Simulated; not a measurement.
**Relaxation of Zn₁₅S₁₅N**

Method: DFT PBE, scalar-relativistic, plane waves, PAW. (420 eV cutoff, 2×2×2 k-mesh, Gaussian smearing of 0.01 eV, collinear spin)

What was changed: N interstitial, charge +0, atoms relaxed at the host's cell.

In a supercell of 31 atoms the defect feels its periodic images.

Command:

```bash
dft run input.yaml --threads 4 --pin off --max-ram 10240MiB --backend cpu --events-out ev --progress --plain --runs-dir out
```

Input:

```yaml
crystal:
  lattice:
    - [0.0, 6.6618213655, 0.0]
    - [0.0, 2.2206071218, -9.4492875734]
    - [-9.6155108966, 3.3309106827, 0.0]
  atoms:
    - { symbol: Zn, position: [0.199965906, 0.000102282, 0.6] }
    - { symbol: Zn, position: [0.599965906, 0.000102282, 0.8] }
    - { symbol: Zn, position: [0.999965906, 0.000102282, 0.0] }
    - { symbol: Zn, position: [0.399965906, 0.000102282, 0.2] }
    - { symbol: Zn, position: [0.799965906, 0.000102282, 0.4] }
    - { symbol: Zn, position: [0.4222538459, 0.3332384622, 0.6] }
    - { symbol: Zn, position: [0.8222538459, 0.3332384622, 0.8] }
    - { symbol: Zn, position: [0.2222538459, 0.3332384622, 0.0] }
    - { symbol: Zn, position: [0.6222538459, 0.3332384622, 0.2] }
    - { symbol: Zn, position: [0.0222538459, 0.3332384622, 0.4] }
    - { symbol: Zn, position: [0.6445320889, 0.6664037332, 0.6] }
    - { symbol: Zn, position: [0.0482671158, 0.6689622406, 0.8106674549], spin: 0.1 }
    - { symbol: Zn, position: [0.4476009531, 0.6559838768, 0.0019067029], spin: 0.1 }
    - { symbol: Zn, position: [0.8500610856, 0.656500569, 0.198681148], spin: 0.1 }
    - { symbol: Zn, position: [0.2445320889, 0.6664037332, 0.4] }
    - { symbol: S, position: [0.2832951068, 0.7501146795, 0.6] }
    - { symbol: S, position: [0.6647128431, 0.7594675149, 0.8016533708], spin: 0.1 }
    - { symbol: S, position: [0.0749694097, 0.751021332, 0.0070644259], spin: 0.1 }
    - { symbol: S, position: [0.4942489766, 0.7422419045, 0.1950068668], spin: 0.1 }
    - { symbol: S, position: [0.8832951068, 0.7501146795, 0.4] }
    - { symbol: S, position: [0.7278530973, 0.416440708, 0.6] }
    - { symbol: S, position: [0.1420164917, 0.4174483323, 0.7942336606], spin: 0.1 }
    - { symbol: S, position: [0.5349083933, 0.426181686, -0.003114334], spin: 0.1 }
    - { symbol: S, position: [0.9179114301, 0.4139763595, 0.2045799734], spin: 0.1 }
    - { symbol: S, position: [0.3278530973, 0.416440708, 0.4] }
    - { symbol: S, position: [0.505425955, 0.0837221351, 0.6] }
    - { symbol: S, position: [0.905425955, 0.0837221351, 0.8] }
    - { symbol: S, position: [0.305425955, 0.0837221351, 0.0] }
    - { symbol: S, position: [0.705425955, 0.0837221351, 0.2] }
    - { symbol: S, position: [0.105425955, 0.0837221351, 0.4] }
    - { symbol: "N", position: [0.8132749896, 0.5533466303, 0.0042323517], spin: 0.1 }
  host:
    lattice:
      - [1.9231021793, 1.1103035609, 9.4492875734]
      - [-1.9231021793, 1.1103035609, 9.4492875734]
      - [0.0, -2.2206071218, 9.4492875734]
    atoms:
      - { symbol: Zn, position: [0.999965906, 0.999965906, 0.999965906] }
      - { symbol: Zn, position: [0.2222538459, 0.2222538459, 0.2222538459] }
      - { symbol: Zn, position: [0.4445320889, 0.4445320889, 0.4445320889] }
      - { symbol: S, position: [0.0832951068, 0.0832951068, 0.0832951068] }
      - { symbol: S, position: [0.5278530973, 0.5278530973, 0.5278530973] }
      - { symbol: S, position: [0.305425955, 0.305425955, 0.305425955] }
basis:
  ecutwfc: 420
  xc_grid: 2
kpoints:
  mp_grid: { grid: [2, 2, 2], shift: [0.0, 0.0, 0.0] }
hamiltonian:
  xc: pbe
scf:
  occupations: { method: gaussian, width: 0.01 }
output:
  forces: true
  stress: false
  eigenvalues: true
  populations: true
  charged_corrections:
    defect_position: [0.81, 0.55, 0.005]
    epsilon: [[9.1422, 0.0, 0.0], [0.0, 9.1422, 0.0], [0.0, 0.0, 9.5498]]
  write_density: true
  write_potential: true
  elf: true
  volumetric_format: npy
magnetization:
  spin_polarized: true
relax:
  adjacent_minimum: "off"
  f_tol: 0.025
  max_steps: 45
```

F is the free energy.

Steps:

| step | F − F(1) (eV) | largest force component (eV/Å) |
| --- | --- | --- |
| 1 | 0.0000 | 2.019 |
| 2 | -0.4533 | 0.941 |
| 3 | -0.6425 | 0.157 |
| 4 | -0.6673 | 0.056 |
| 5 | -0.6716 | 0.015 |

Relaxed structure:

```xyz
31
Lattice="0.0000 6.6618 0.0000 0.0000 2.2206 -9.4493 -9.6155 3.3309 0.0000" Properties=species:S:1:pos:R:3 pbc="T T T"
Zn   -5.7901    3.3210    0.0437
Zn   -7.6790    6.6615   -0.0308
Zn   -0.0046    6.6824   -0.0189
Zn   -1.9458    3.3306   -0.0305
Zn   -3.8349    6.6518    0.0436
Zn   -5.7344    5.5699   -3.1074
Zn   -7.7090    8.8888   -3.1362
Zn   -0.0046    2.1886   -3.1301
Zn   -1.9158    5.5578   -3.1360
Zn   -3.8905    2.2388   -3.1072
Zn   -5.7129    7.7094   -6.2716
Zn   -7.7983    4.4150   -6.2598
Zn   -0.0043    4.6109   -6.2674
Zn   -1.8264    7.7463   -6.2591
Zn   -3.9115    4.3787   -6.2714
S    -5.8274    5.4971   -7.0486
S    -7.5744    8.8481   -7.1411
S    -0.0046    2.3973   -7.1304
S    -2.0501    5.5174   -7.1409
S    -3.7973    8.8281   -7.0487
S    -5.7822    7.7739   -3.9169
S    -7.6548    4.4619   -3.8705
S    -0.0046    4.4095   -3.8897
S    -1.9700    7.7928   -3.8701
S    -3.8427    4.4428   -3.9167
S    -5.7490    5.5379   -0.7614
S    -7.7010    8.8864   -0.7822
S    -0.0047    2.2386   -0.7864
S    -1.9238    5.5556   -0.7819
S    -3.8759    2.2070   -0.7611
N    -0.0048    6.7106   -5.6815
```

The run converged. The run took 110 s on 4 threads of Intel(R) Xeon(R) 6975P-C (Granite Rapids) (shared host), peak memory 3.1 GiB.